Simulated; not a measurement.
InGa$_{3}$N$_{4}$: moving N off its site

InGa$_{3}$N$_{4}$, P3m1, a = 3.306 Å, c = 10.825 Å (as given, not relaxed at this level: -5.6 GPa, forces to 0.10 eV/Å). The structure is a Materials Project entry; whether it is the stable form wasn't checked. The program: PBEsol, PAW, 420 eV, Γ-centred 12×12×4 mesh on 8 atoms, Gaussian smearing 0.05 eV; no spin polarisation.

```
In Ga N
1.0
     3.30561    0.00000    0.00000
    -1.65280    2.86274    0.00000
     0.00000    0.00000   10.82516
In Ga N
1 3 4
Direct
  0.00000 0.00000 0.99853
  0.66667 0.33333 0.25949
  0.66667 0.33333 0.73801
  0.00000 0.00000 0.49822
  0.66667 0.33333 0.07996
  0.66667 0.33333 0.55597
  0.00000 0.00000 0.31644
  0.00000 0.00000 0.79518
```

Atom 7 (N) moves by x along the unit vector (0.000, -0.598, -0.802), with its periodic images; all else is held. y is the free energy of the cell over the start, F the force along the path summed over the moved atoms.

```tsv
x (Å)	y (meV)	F (eV/Å)
-0.2000	310.0	3.23
-0.1333	133.8	2.07
-0.0667	32.0	1.00
0.0000	0.0	-0.03
0.0333	9.4	-0.54
0.0667	35.8	-1.04
0.1000	78.9	-1.55
0.1333	139.2	-2.07
0.1667	217.0	-2.60
0.2000	?	?
```

Problem. Fit y = c1 x + c2 x² + c3 x³ to the energies of the other rows, give the force constant, and predict energy and force of the missing row.

Solution. Least squares on the rows shown. y = 33.886 x + 7727.3 x² − 896.57 x³. The force constant is 2 c2 = 15.5 eV/Å², for the cell as given, at -5.6 GPa (for all images moving together, not for a lone atom). The force −dy/dx at the missing row is -3.02 eV/Å (computed -3.14). At x = 0.2000 the fit asked for gives 308.7 meV. The run gave 312.6 meV, so the fit is 3.9 meV too low, 1.2 % of the span of the series, against an rms of 0.7 meV on the fitted rows. The row lies outside the fitted range. With a term in x⁴ added, a fit to the same known rows predicts 312.5 meV, so most of the miss is curvature that the known rows already hold.

Run times: 10 of the runs behind this (PBEsol single point; inputs of 8 atoms) needed 21 to 41 s of wall time each (median 39 s), on 2 threads of Arm Neoverse V1. Launch command: `dft run input.yaml --threads 2 --pin off --max-ram 5120MiB --backend cpu --events-out ev --progress --plain --runs-dir out`. The hosts were shared, so the times are rough. The program was a development build.
